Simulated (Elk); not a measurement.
# CdS (Hawleyite) (F-43m) in Elk: notebook

Aim: see how the results for CdS (Hawleyite) move with the level of theory and the settings. Levels: TB-mBJ, PBE. Tasks: second-harmonic response, density of states.

Everything below comes from runs of Elk 11.2.3 (patched build). Logs are shortened: lines on timing, memory, paths and dates and some standing lists are left out, and cuts for length are marked.

## Step 1: The crystal as given

Symmetry: F-43m, No. 216, cubic system. Conventional cell: a = 5.833 Å, b = 5.833 Å, c = 5.833 Å, α = 90.00°, β = 90.00°, γ = 90.00°. Around Cd (site symmetry -43m) lie 4 S at 2.53 Å. Around S (site symmetry -43m) lie 4 Cd at 2.53 Å.

## Step 2: Second-harmonic response, TB-mBJ

File elk.in:

```
tasks
  0
  120
  125

xctype
  100 208 12

rgkmax
  7.0

gmaxvr
  12.0

lmaxo
  7

nempty
  20

epsengy
  1e-05

maxscl
  80

stype
  3

swidth
  0.003674932

mixtype
  1

beta0
  0.15

metagga
  .true.

wplot
  60 100 0
  0.0 0.3

optcomp
  1 2 3
  3 3 3
  3 1 1

sppath
  './'

avec
  0.00000000000 5.51138624247 5.51138624247
  5.51138624247 0.00000000000 5.51138624247
  5.51138624247 5.51138624247 0.00000000000

atoms
  2
  'Cd.in'
  1
  0.0000000000 0.0000000000 0.0000000000   0.000 0.000 0.000
  'S.in'
  1
  0.7500000000 0.7500000000 0.7500000000   0.000 0.000 0.000

ngridk
  6 6 6
```

File Cd.in:

```
 'Cd'                                       : spsymb
 'cadmium'                                  : spname
  -48.0000                                  : spzn
   204912.7176                              : spmass
  0.288675E-06    2.4700    41.8471    600    : rminsp, rmt, rmaxsp, nrmt
  15                                        : nstsp
   1   0   1   2.00000  T                   : nsp, lsp, ksp, occsp, spcore
   2   0   1   2.00000  T
   2   1   1   2.00000  T
   2   1   2   4.00000  T
   3   0   1   2.00000  T
   3   1   1   2.00000  T
   3   1   2   4.00000  T
   3   2   2   4.00000  T
   3   2   3   6.00000  T
   4   0   1   2.00000  T
   4   1   1   2.00000  F
   4   1   2   4.00000  F
   4   2   2   4.00000  F
   4   2   3   6.00000  F
   5   0   1   2.00000  F
   1                                        : apword
    0.1500   0  F                           : apwe0, apwdm, apwve
   0                                        : nlx
   5                                        : nlorb
   0   2                                    : lorbl, lorbord
    0.1500   0  F                           : lorbe0, lorbdm, lorbve
    0.1500   1  F
   1   2                                    : lorbl, lorbord
    0.1500   0  F                           : lorbe0, lorbdm, lorbve
    0.1500   1  F
   2   2                                    : lorbl, lorbord
    0.1500   0  F                           : lorbe0, lorbdm, lorbve
    0.1500   1  F
   1   2                                    : lorbl, lorbord
    0.1500   0  F                           : lorbe0, lorbdm, lorbve
   -2.3934   0  T
   2   2                                    : lorbl, lorbord
    0.1500   0  F                           : lorbe0, lorbdm, lorbve
   -0.4270   0  T
```

File S.in:

```
 'S'                                        : spsymb
 'sulphur'                                  : spname
  -16.0000                                  : spzn
   58450.91931                              : spmass
  0.500000E-06    2.0900    35.5775    400    : rminsp, rmt, rmaxsp, nrmt
   7                                        : nstsp
   1   0   1   2.00000  T                   : nsp, lsp, ksp, occsp, spcore
   2   0   1   2.00000  T
   2   1   1   2.00000  T
   2   1   2   4.00000  T
   3   0   1   2.00000  F
   3   1   1   2.00000  F
   3   1   2   2.00000  F
   1                                        : apword
    0.1500   0  F                           : apwe0, apwdm, apwve
   0                                        : nlx
  4    : nlorb
   0   2                                    : lorbl, lorbord
    0.1500   0  F                           : lorbe0, lorbdm, lorbve
    0.1500   1  F
   1   2                                    : lorbl, lorbord
    0.1500   0  F                           : lorbe0, lorbdm, lorbve
    0.1500   1  F
   0   2                                    : lorbl, lorbord
    0.1500   0  F                           : lorbe0, lorbdm, lorbve
   -0.6346   0  T
   2   2
    0.3000   0  F
    0.3000   1  F
```

Potentials or basis: APW+lo light.

Command:

```console
> OMP_NUM_THREADS=2 elk
```

INFO.OUT:

```text
┌─────────────────────────┐
│ Elk code version 11.2.3 │
└─────────────────────────┘

All units are atomic (Hartree, Bohr, etc.)

┌─────────────────────────────────────────────────┐
│ Ground-state run starting from atomic densities │
└─────────────────────────────────────────────────┘

Lattice vectors :
   0.000000000       5.511386242       5.511386242
   5.511386242       0.000000000       5.511386242
   5.511386242       5.511386242       0.000000000

Reciprocal lattice vectors :
 -0.5700185970      0.5700185970      0.5700185970
  0.5700185970     -0.5700185970      0.5700185970
  0.5700185970      0.5700185970     -0.5700185970

Unit cell volume      :    334.8208843
Brillouin zone volume :   0.7408445084

Muffin-tin inner radius fraction :   0.1000000000E-01

Nuclei treated as point charges

Species : 1 (Cd)
 parameters loaded from : Cd.in
 name : cadmium
 nuclear charge    :   -48.00000000
 electronic charge :    48.00000000
 atomic mass :    204912.7176
 muffin-tin radius :    2.470000000
 number of radial points in muffin-tin :   1797
 inner part over the whole radius :   0.9995786192E-02
 number on inner part of muffin-tin    :   1185
 approximate nuclear radius :   0.8708852602E-04
 number of mesh points to nuclear radius :    435
 atomic positions (lattice), magnetic fields (Cartesian) :
  1 :   0.00000000  0.00000000  0.00000000    0.00000000  0.00000000  0.00000000

Species : 2 (S)
 parameters loaded from : S.in
 name : sulphur
 nuclear charge    :   -16.00000000
 electronic charge :    16.00000000
 atomic mass :    58450.91931
 muffin-tin radius :    2.090000000
 number of radial points in muffin-tin :   1197
 inner part over the whole radius :   0.9956363803E-02
 number on inner part of muffin-tin    :    784
 approximate nuclear radius :   0.6195814986E-04
 number of mesh points to nuclear radius :    263
 atomic positions (lattice), magnetic fields (Cartesian) :
  1 :   0.75000000  0.75000000  0.75000000    0.00000000  0.00000000  0.00000000

Total number of atoms per unit cell :    2
Total muffin-tin volume :    101.3626576
 ratio of muffin-tin to unit cell volume :   0.3027369628

Spin treatment :
 spin-unpolarised

Number of Bravais lattice symmetries :   48
Number of crystal symmetries         :   24
Crystal has no inversion symmetry
Complex Hermitian eigensolver will be used

k-point grid :      6     6     6
k-point offset :    0.000000000       0.000000000       0.000000000
k-point set is reduced with full crystal symmetry group
Total number of k-points :       22

Muffin-tin radius times maximum |G+k| :    7.000000000
 using average radius
Maximum |G+k| for APW functions       :    3.070175439
Maximum (1/2)|G+k|²                   :    4.712988612
Maximum |G| for potential and density :    16.00000000
Constant for pseudocharge density :   10
 order of it for each species :   17  17
 order of it for pair densities of each species (exact exchange by exxq0 0: 18) :   11   7
Radial integration step length :    1

G-vector grid sizes :     40    40    40
Number of G-vectors :    23169

Maximum angular momentum used for
 APW functions            :    8
 outer part of muffin-tin :    7
 inner part of muffin-tin :    2

Total nuclear charge    :   -64.00000000
Total core charge       :    40.00000000
Total valence charge    :    24.00000000
Total excess charge     :    0.000000000
Total electronic charge :    64.00000000

Effective Wigner radius, rₛ :    1.076914733

Number of empty states         :     40
Total number of valence states :     53
Total number of core states    :     40

Third-order local-orbitals added for an l without core states : T
Total number of local-orbitals :     32

Using Libxc version 7.0.0
Exchange-correlation functional :    100   208    12
 mgga_x_tb09; lda_c_pw
 gradient requirement :    6
 meta-GGA
 potential-only functional

Smearing type :    3
 Fermi-Dirac
Smearing width :   0.3674932000E-02
Effective electronic temperature (K) :    1160.451743

Mixing type :    1
 Adaptive linear mixing

[... 53 lines left out ...]
 correlation                 :      0.0000000000000
 electron entropic           :    -0.75182618644601E-07
 total energy                :     -5894.1239414147

Density of states at Fermi energy :   0.4467334813E-03
 (states/Hartree/unit cell)

Estimated indirect band gap :   0.7891371736E-01
 from k-point 1 to k-point 1
Estimated direct band gap   :   0.7891371736E-01
 at k-point 1

Charges :
 core                        :    40.00000000
 valence                     :    24.00000000
 interstitial                :    2.322745663
 muffin-tins (core leakage)
  species : 1 (Cd)
   atom 1                    :    46.61351323     (  0.2966268901E-03)
  species : 2 (S)
   atom 1                    :    15.06374110     (  0.5931706330E-04)
 total in muffin-tins        :    61.67725434
 total calculated charge     :    63.99947343
 total charge                :    64.00000000
 error                       :   0.5265671683E-03

Tran-Blaha '09 constant c :    1.368497277

RMS change in Kohn-Sham potential (target) :    484.5821187     (   1000000.000    )
Absolute change in total energy (target)   :    25.20381416     (  0.1000000000E-05)

[... 19 loops left out; their totals and residuals stand in TOTENERGY.OUT and RMSDVS.OUT ...]

┌──────────────────┐
│ Loop number : 22 │
└──────────────────┘

Energies :
 Fermi                       :     0.17322508533158
 sum of occupied eigenvalues :     -3592.3727506410
 electron kinetic            :      6275.9052675079
 core electron kinetic       :      6080.4863419974
 Coulomb                     :     -12090.347705049
 Coulomb potential           :     -9623.5618703030
 nuclear-nuclear             :     -588.28305571294
 electron-nuclear            :     -13392.071616143
 Madelung                    :     -7278.5667698970
 xc potential                :     -244.71614784596
 exchange                    :      0.0000000000000
 correlation                 :      0.0000000000000
 electron entropic           :    -0.31943779702258E-08
 total energy                :     -5814.4424375438

Density of states at Fermi energy :   0.1547707385E-04
 (states/Hartree/unit cell)

Estimated indirect band gap :   0.1003661945
 from k-point 1 to k-point 1
Estimated direct band gap   :   0.1003661945
 at k-point 1

Charges :
 core                        :    40.00000000
 valence                     :    24.00000000
 interstitial                :    3.331345532
 muffin-tins (core leakage)
  species : 1 (Cd)
   atom 1                    :    46.32654973     (  0.4530121335E-03)
  species : 2 (S)
   atom 1                    :    14.34210474     (  0.1362642312E-03)
 total in muffin-tins        :    60.66865447
 total calculated charge     :    63.99925542
 total charge                :    64.00000000
 error                       :   0.7445794469E-03

Tran-Blaha '09 constant c :    1.290353584

RMS change in Kohn-Sham potential (target) :   0.9840555310E-04 (   1000000.000    )
Absolute change in total energy (target)   :   0.3668437785E-06 (  0.1000000000E-05)

Convergence targets achieved

┌──────────────────┐
│ Loop number : 23 │
└──────────────────┘

Energies :
 Fermi                       :     0.17322508448396
 sum of occupied eigenvalues :     -3592.3727509545
 electron kinetic            :      6275.9052674549
 core electron kinetic       :      6080.4863418317
 Coulomb                     :     -12090.347705155
 Coulomb potential           :     -9623.5618703000
 nuclear-nuclear             :     -588.28305571294
 electron-nuclear            :     -13392.071616361
 Madelung                    :     -7278.5667700051
 xc potential                :     -244.71614810942
 exchange                    :      0.0000000000000
 correlation                 :      0.0000000000000
 electron entropic           :    -0.31943785034025E-08
 total energy                :     -5814.4424377033

Density of states at Fermi energy :   0.1547707660E-04
 (states/Hartree/unit cell)

Estimated indirect band gap :   0.1003661932
 from k-point 1 to k-point 1
Estimated direct band gap   :   0.1003661932
 at k-point 1

Charges :
 core                        :    40.00000000
 valence                     :    24.00000000
 interstitial                :    3.331345530
 muffin-tins (core leakage)
  species : 1 (Cd)
   atom 1                    :    46.32654973     (  0.4530121323E-03)
  species : 2 (S)
   atom 1                    :    14.34210474     (  0.1362642316E-03)
 total in muffin-tins        :    60.66865447
 total calculated charge     :    63.99925542
 total charge                :    64.00000000
 error                       :   0.7445794466E-03

Tran-Blaha '09 constant c :    1.290353584

┌──────────────────────────────┐
│ Self-consistent loop stopped │
└──────────────────────────────┘

Warning : core states of species 1 leak from the muffin-tin :   0.4530121323E-03

Warning : core states of species 2 leak from the muffin-tin :   0.1362642316E-03

Wrote STATE.OUT
```

Wall time 34 s (2 threads of Intel Xeon 6975P-C (Granite Rapids), shared host); peak memory 0.14 GiB.

What came out:

- Band gap on the k mesh: 2.73 eV, direct

Levels at points of the mesh, in eV from the valence-band top:
```
           k point  band 9  band 10  band 11  band 12  band 13  band 14  band 15  band 16
(0.00, 0.00, 0.00)   -7.15     0.00     0.00     0.00     2.73     7.57     7.57     7.57
(0.50, 0.00, 0.00)   -6.79    -3.82    -0.65    -0.65     4.36     7.88     7.88     8.74
(0.50, 0.50, 0.00)   -6.70    -3.41    -1.64    -1.64     4.72     5.41    10.40    12.18
```

Caveat: the basis is light, so values aren't converged; this is a model potential without an energy functional, so only levels have meaning; this program's response values are known to be off in such a case and aren't listed; some core charge leaks from the spheres.

(Part 1 of 2 ends here.)
